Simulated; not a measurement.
# KBH4: checks on the settings of a gradient run, part 2 of 2

More tests of how the quadrupolar parameters of KBH4 respond to changes of cell, atoms or settings. The cell is a structure deposited in the COD. Its positions were relaxed in an earlier run. Planned: a check of kind; a check of xc.

DFT, PBE, plane-wave PAW, default files, scalar-relativistic, as far as a step names no other. The steps go on from the part before.

### 3 A check on settings: hamiltonian.xc = revpbe

Input file input.yaml:

```yaml
crystal:
  lattice:
    - [4.6836, 0.0, 0.0]
    - [0.0, 4.6836, 0.0]
    - [0.0, 0.0, 6.5707]
  atoms:
    - { symbol: K, position: [0.0, 0.0, 0.0] }
    - { symbol: K, position: [0.5, 0.5, 0.5] }
    - { symbol: B, position: [0.0, 0.0, 0.5] }
    - { symbol: B, position: [0.5, 0.5, 0.0] }
    - { symbol: H, position: [0.5, 0.2857365131, 0.8922263724] }
    - { symbol: H, position: [0.2142634869, 0.0, 0.3922263724] }
    - { symbol: H, position: [0.5, 0.7142634869, 0.8922263724] }
    - { symbol: H, position: [0.7857365131, 0.0, 0.3922263724] }
    - { symbol: H, position: [0.0, 0.2142634869, 0.6077736276] }
    - { symbol: H, position: [0.7142634869, 0.5, 0.1077736276] }
    - { symbol: H, position: [0.0, 0.7857365131, 0.6077736276] }
    - { symbol: H, position: [0.2857365131, 0.5, 0.1077736276] }
kpoints:
  mp_grid: { grid: [6, 6, 4] }
scf:
  occupations: { method: fermi_dirac, width: 0.02 }
hamiltonian:
  xc: revpbe
  pseudopotentials: { kind: paw }
output:
  forces: true
  stress: true
  populations: true
  efg:
    quadrupole_moments_barn: { K: 0.0603, B: 0.04059, H: 0.00285783 }
    contact_densities: true
```

Run with:

```sh
> dft run input.yaml --threads 1 --pin off --max-ram 2560MiB --backend cpu --events-out ev --progress --plain --runs-dir out
```

The log of the run:

```text
Warning: RAYON_NUM_THREADS=1 ignored (pool sized by the plan → 1); use --threads N
Engine: dft, aarch64-unknown-linux-gnu
Pseudopotentials: kind: paw
Pseudopotential: K, paw, valence charge 9, recommended cutoff 420 eV (normal), K.paw
Pseudopotential: B, paw, valence charge 3, recommended cutoff 420 eV (normal), B.paw
Pseudopotential: H, paw, valence charge 1, recommended cutoff 420 eV (normal), H.paw
Functional definition: revPBE
  parameter kappa = 1.245
  parameter beta = 0.06672455060314922
  exchange = pbe_x(kappa = kappa, mu = beta*pi^2/3)
  correlation = pbe_c(beta = beta)
Crystal: 12 atoms, lattice volume = 144.136 Å³
Basis set: ecut = 420 eV, 2821 PW (Γ), exchange–correlation on 64×64×90 points (8 copies of the dense FFT grid, shifted against one another)
Bands: 28, of which v1, the nominal top of the filled ones, is band 16 counted from 1 (15 counted from 0)
Symmetry: 16 space group operations
Space group: P42/nmc (ITA 137), of the structure as read, at distance tolerance 5.2e-5 Å
k-points: 30 of 144
Non-local potential: K, projectors of the file, l = 0: 3, l = 1: 2, l = 2: 2
Non-local potential: B, projectors of the file, l = 0: 2, l = 1: 2, l = 2: 1
Non-local potential: H, projectors of the file, l = 0: 2, l = 1: 1
PAW form: soft (Blöchl's): semilocal exchange-correlation on the pseudo side does not see the compensation charge
PAW frozen core: K, regenerated for the run's functional, and the local potential with it (the file was generated under x = pbe(κ = 0.804, μ = 0.2195149727645171), c = pbe(β = 0.06672455060314922))
PAW frozen core: B, regenerated for the run's functional, and the local potential with it (the file was generated under x = pbe(κ = 0.804, μ = 0.2195149727645171), c = pbe(β = 0.06672455060314922))
PAW one-centre angular grid: K, 110 points (default); XC on 64 Gauss nodes
PAW one-centre angular grid: B, 110 points (default); XC on 64 Gauss nodes
PAW one-centre angular grid: H, 110 points (default); XC on 64 Gauss nodes
Initial density: superposition of atomic densities (neutral atoms: chi_scale 0, normalization atom), corrected by the library's trained network
Initial wavefunctions: pseudopotential atomic-orbital guess
Functional: x = revpbe(κ = 1.245, μ = 0.2195149727645171), c = pbe(β = 0.06672455060314922)
SCF iter   1: F=—  HF=-3527.547499 eV  |F-HF|=—  |Δ(HF+E_count)|=         —  Δρ=3.05e-3  dr2=9.79e-3  ethr=1.77e-3  ⟨swp⟩=8.0  Hψ=4906  notcnv=0  defer=24
preconditioner: auto → Resta (q_TF=auto, 2.123 Å⁻¹)  ε∞=2.2  [insulator: Δε(μ)=6.367 eV  Ē_g=15.044 eV  σ=0.020 eV  W_gap=1.00  n_scr=20 (ndim 8)  ℏωp=16.4 eV  f_vac=0.042  D(μ)=0.00/eV (n_scr^D=0)  ε∞_Penn≈2.2]
SCF iter   2: F=—  HF=-3527.545999 eV  |F-HF|=—  |Δ(HF+E_count)|=   1.50e-3  Δρ=1.38e-3  dr2=2.39e-3  ethr=3.06e-5  ⟨swp⟩=2.0  Hψ=1245  notcnv=0  defer=199
SCF iter   3: F=—  HF=-3527.546254 eV  |F-HF|=—  |Δ(HF+E_count)|=   2.56e-4  Δρ=2.39e-4  dr2=6.91e-5  ethr=7.47e-6  ⟨swp⟩=2.0  Hψ=964  notcnv=0  defer=199
SCF iter   4: F=—  HF=-3527.546279 eV  |F-HF|=—  |Δ(HF+E_count)|=   2.46e-5  Δρ=8.11e-5  dr2=7.33e-6  ethr=2.16e-7  ⟨swp⟩=2.0  Hψ=868  notcnv=0  defer=199
SCF iter   5: F=—  HF=-3527.546305 eV  |F-HF|=—  |Δ(HF+E_count)|=   2.65e-5  Δρ=2.79e-5  dr2=7.25e-7  ethr=2.29e-8  ⟨swp⟩=2.0  Hψ=1069  notcnv=0  defer=199
SCF iter   6: F=-3527.546306 eV  HF=-3527.546305 eV  |F-HF|=1.88e-7  |Δ(HF+E_count)|=   1.40e-7  Δρ=9.75e-6  dr2=9.59e-8  ethr=3.13e-10  ⟨swp⟩=9.8  Hψ=4537  notcnv=0
SCF 1 converged in 6 iterations: F = -3527.546306 eV  dr2 = 9.59e-8
SCF converged after 6 iterations
Free energy (F): -3527.546306 eV
Harris-Foulkes:  -3527.546305 eV  (|F-HF|=1.88e-7)
Internal energy: -3527.546306 eV  (E = F + TS)
E sigma→0 (E₀):  -3527.546306 eV
Fermi energy:    2.294915 eV
--- Per-component energies (eV) ---
  E_band       = -293.058037
  E_kinetic    = 721.963196
  E_local      = -1502.426433  (includes V_loc(G=0)·N_el)
  E_nonlocal   = 59.173958
  E_hartree    = 499.352756
  E_xc         = -411.370397
  E_vxc        = -503.053080  (∫ρ·V_xc dr)
  E_paw        = -1732.030108  (= ΣΔE_a)
  E_vpaw       = -67.404297  (= ΣTr[D̂ρ^β])
  E_aug_tail   = -0.010612  (compensation charges beyond the density's cutoff)
  E_ewald      = -1162.108664
  E_core_change = -0.090001  (= ΣΔE_core)
  E_smearing   = -0.000000  (= −TS)
  E_closure    = 0.000000  (closes the sum)
  Σ components = -3527.546306   (vs F -3527.546306, Δ=0.00e0)
--- Forces (eV/Å), atoms counted from 1 ---
  atom   1  K      0.00000000     0.00000000    -0.00000000
  atom   2  K     -0.00000000     0.00000000     0.00000000
  atom   3  B      0.00000000     0.00000000     0.00000000
  atom   4  B     -0.00000000     0.00000000    -0.00000000
  atom   5  H     -0.00000000     0.01381710     0.00966630
  atom   6  H     -0.01381710     0.00000000     0.00966630
  atom   7  H      0.00000000    -0.01381710     0.00966630
  atom   8  H      0.01381710    -0.00000000     0.00966630
  atom   9  H      0.00000000    -0.01381710    -0.00966630
  atom  10  H     -0.01381710     0.00000000    -0.00966630
  atom  11  H     -0.00000000     0.01381710    -0.00966630
  atom  12  H      0.01381710    -0.00000000    -0.00966630
  max |Σ_I F_I| component: 6.94e-18 eV/Å
--- Stress (GPa, compression-positive) ---
        1.916264       0.000000      -0.000000
        0.000000       1.916264       0.000000
       -0.000000       0.000000       1.952411
  P = ⅓ Tr σ = 1.9283 GPa (19.283 kbar)
--- PAW observables at the nuclei: V_zz in 10²¹ V/m², potentials from the cell's mean, atoms counted from 1 ---
  atom   1  K  V_zz =    -0.154098   η = 0.0000   by run symmetry: allowed   C_q = -0.2247 MHz
            electrostatic potential = -2060.553722 V   contact ρ = 34786.428466 e/Å³
  atom   2  K  V_zz =    -0.154098   η = 0.0000   by run symmetry: allowed   C_q = -0.2247 MHz
            electrostatic potential = -2060.553722 V   contact ρ = 34786.428466 e/Å³
  atom   3  B  V_zz =    +0.000308   η = 0.0000   by run symmetry: allowed   C_q = +0.0003 MHz
            electrostatic potential = -319.786302 V   contact ρ = 487.218988 e/Å³
  atom   4  B  V_zz =    +0.000308   η = 0.0000   by run symmetry: allowed   C_q = +0.0003 MHz
            electrostatic potential = -319.786302 V   contact ρ = 487.218988 e/Å³
  atom   5  H  V_zz =    +1.759407   η = 0.0031   by run symmetry: allowed   C_q = +0.1216 MHz
            electrostatic potential = -38.192811 V   contact ρ = 3.207786 e/Å³
  atom   6  H  V_zz =    +1.759407   η = 0.0031   by run symmetry: allowed   C_q = +0.1216 MHz
            electrostatic potential = -38.192811 V   contact ρ = 3.207786 e/Å³
  atom   7  H  V_zz =    +1.759407   η = 0.0031   by run symmetry: allowed   C_q = +0.1216 MHz
            electrostatic potential = -38.192811 V   contact ρ = 3.207786 e/Å³
  atom   8  H  V_zz =    +1.759407   η = 0.0031   by run symmetry: allowed   C_q = +0.1216 MHz
            electrostatic potential = -38.192811 V   contact ρ = 3.207786 e/Å³
  atom   9  H  V_zz =    +1.759407   η = 0.0031   by run symmetry: allowed   C_q = +0.1216 MHz
            electrostatic potential = -38.192811 V   contact ρ = 3.207786 e/Å³
  atom  10  H  V_zz =    +1.759407   η = 0.0031   by run symmetry: allowed   C_q = +0.1216 MHz
            electrostatic potential = -38.192811 V   contact ρ = 3.207786 e/Å³
  atom  11  H  V_zz =    +1.759407   η = 0.0031   by run symmetry: allowed   C_q = +0.1216 MHz
            electrostatic potential = -38.192811 V   contact ρ = 3.207786 e/Å³
  atom  12  H  V_zz =    +1.759407   η = 0.0031   by run symmetry: allowed   C_q = +0.1216 MHz
            electrostatic potential = -38.192811 V   contact ρ = 3.207786 e/Å³
--- Band table (eV; the first three rows and the last of 30) ---
  k-point 0: bands = ["-27.9924", "-27.9854", "-11.5251", "-11.4668", "-11.4668", "-11.4280", "-11.4280", "-11.4259", "-6.8830", "-6.3794", "-1.9584", "-1.2902", "-1.2902", "-1.1661", "-0.8799", "-0.8799", "5.5126", "5.9838", "7.0693", "7.0693", "7.1017", "7.7951", "8.6703", "8.7138", "9.6119", "9.6935", "9.8350", "10.4874"]
  k-point 1: bands = ["-27.9914", "-27.9864", "-11.5170", "-11.4612", "-11.4612", "-11.4473", "-11.4334", "-11.4334", "-6.7781", "-6.4158", "-1.9314", "-1.3701", "-1.2808", "-1.2808", "-0.9050", "-0.9050", "5.4714", "6.4335", "6.5294", "7.4413", "7.4413", "7.7370", "8.7930", "9.1171", "9.5077", "9.6768", "10.1149", "10.1149"]
  k-point 2: bands = ["-27.9889", "-27.9889", "-11.4888", "-11.4888", "-11.4504", "-11.4504", "-11.4441", "-11.4441", "-6.5627", "-6.5627", "-1.7375", "-1.7375", "-1.2699", "-1.2699", "-0.9314", "-0.9314", "5.8111", "5.8111", "7.1448", "7.1448", "8.2241", "8.2241", "8.8973", "8.8973", "9.1202", "9.1202", "9.8725", "9.8725"]
  k-point 29: bands = ["-27.9856", "-27.9856", "-11.4949", "-11.4949", "-11.4949", "-11.4949", "-11.4756", "-11.4756", "-6.2745", "-6.2745", "-1.7149", "-1.7149", "-1.7149", "-1.7149", "-1.3898", "-1.3898", "7.0276", "7.0276", "7.0276", "7.0276", "8.4852", "8.4852", "9.9264", "9.9264", "10.4137", "10.4137", "10.5717", "10.5717"]
--- Löwdin populations: 12 sites ---
  site symbol       q [e]
     0      K      8.0827
     1      K      8.0827
     2      B      3.7135
     3      B      3.7135
     4      H      1.0360
     5      H      1.0360
     6      H      1.0360
     7      H      1.0360
     8      H      1.0360
     9      H      1.0360
    10      H      1.0360
    11      H      1.0360
  spilling = 0.003729 (of n_electrons = 32.000000)
```

Run time: 9.4 s. Hardware: 1 thread of Arm Neoverse V1, shared host; peak memory 0.43 GiB.

The run ends with gap on the mesh 6.35 eV, largest force 0.017 eV/Å, pressure 1.9 GPa.

Beside the values of step 1 (V_zz in 10²¹ V/m²):

```
site       atoms  V_zz, PBE relaxed  V_zz, xc revpbe  η, PBE relaxed  η, xc revpbe
   K        1, 2              -0.16            -0.15            0.00          0.00
   B        3, 4              <0.01            <0.01               –             –
   H  5, 6, 7, …               1.75             1.76            0.00          0.00
```

The sizes of the gradients above 0.15 moved by 0.6 % at K (-0.155 to -0.154).

### 4 What came out

This closing draws on all 2 parts.

| quantity | value |
| --- | --- |
| state (step 1) | gap on the mesh 6.10 eV, largest force 0.004 eV/Å, pressure 0.7 GPa |
| V_zz by site, step 1 (10²¹ V/m²) | K -0.16, B <0.01, H 1.75 |
| largest C_Q in size, step 1 | 0.226 MHz, ³⁹K at K |
| step 2 (scf.eigensolver.kind = davidson) against step 1 | less than 0.1 % at any site |
| step 3 (hamiltonian.xc = revpbe) against step 1 | 0.6 % at K (-0.155 to -0.154) |

Site H (1 B at 1.23 Å) carries the largest gradient. The lattice is static: at room temperature BH₄ may turn and average the couplings of its hydrogen.

The gaps are Kohn-Sham values of a semilocal functional, not quasiparticle or optical gaps. Such gaps usually fall short of the measured ones.
